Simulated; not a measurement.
CdAs2 under changes of volume

One of the cells (25.444 Å³/atom); the others are scaled copies at fixed shape and fractional positions:

```xyz
6
Lattice="-4.0191 4.0191 2.3628 4.0191 -4.0191 2.3628 4.0191 4.0191 -2.3628" Properties=species:S:1:pos:R:3 pbc="T T T"
Cd    0.0000    0.0000    0.0000
Cd    0.0000    4.0191    1.1814
As    2.0095    0.4960    1.7721
As    0.4960    2.0095    2.9535
As    2.0095    3.5231   -0.5907
As    3.5231    2.0095    0.5907
```

The cell is a database's computed one.

```yaml
Program: an electronic-structure code
Functional: PBEsol
Potentials_or_basis: all-electron LAPW, scalar-relativistic
Cutoff: 311 eV (chosen from the basis error)
Basis_error_allowed: 0.001 eV/atom
k_mesh: 7 × 7 × 7
Occupations: fermi-dirac, width 0.05 eV
Spin: no spin polarisation
```

| volume (Å³/atom) | energy over the lowest point (meV/atom) | pressure (GPa) | gap on the mesh (eV) | largest force (eV/Å) |
| --- | --- | --- | --- | --- |
| 23.917 | 7.54 | 2.6 | 0.38 | 0.560 |
| 24.426 | 1.61 | 1.2 | 0.33 | 0.392 |
| 24.935 | 0.00 | -0.1 | 0.28 | 0.236 |
| 25.444 | ? | ? | ? | ? |
| 25.953 | 7.93 | -2.3 | 0.19 | 0.046 |
| 26.462 | 16.65 | -3.2 | 0.15 | 0.173 |
| 26.971 | 28.11 | -4.0 | 0.11 | 0.291 |

Q: What does the run at 25.444 Å³/atom give?

A: Energy over the lowest point 2.25 meV/atom; pressure -1.3 GPa; gap on the mesh 0.23 eV; largest force 0.090 eV/Å.

Worked out: A Birch-Murnaghan fit of order 3 (a polynomial in V^(-2/3)) to the other rows has its minimum at 24.88 Å³/atom with B0 = V·E''(V) = 60 GPa and B' = 4.7 at fixed shape and positions, which overstates the stiffness. It gives 2.25 meV/atom at 25.444 Å³/atom, against the run's 2.25, and -dE/dV = -1.3 GPa, against -1.3. A straight line through the other rows of the gap, of slope -2.25 eV per unit of ln V, gives 0.24 eV, against the run's 0.23.

Energies are extrapolated to zero smearing.

Caveats: an odd mesh through Γ misses points on the zone boundary, where band edges often lie. Spin-orbit coupling on As, Cd is left out.

Timing: 7 timed runs behind this (PBEsol single point; inputs of 6 atoms) took 98 s to 1.8 min of wall time each (median 1.7 min), on 4 threads of Arm Neoverse V1. Launch command: `dft run input.yaml --threads 4 --pin off --max-ram 12288MiB --backend cpu --events-out ev --progress --plain --runs-dir out`. The hosts were shared with other jobs. The program was a development build.
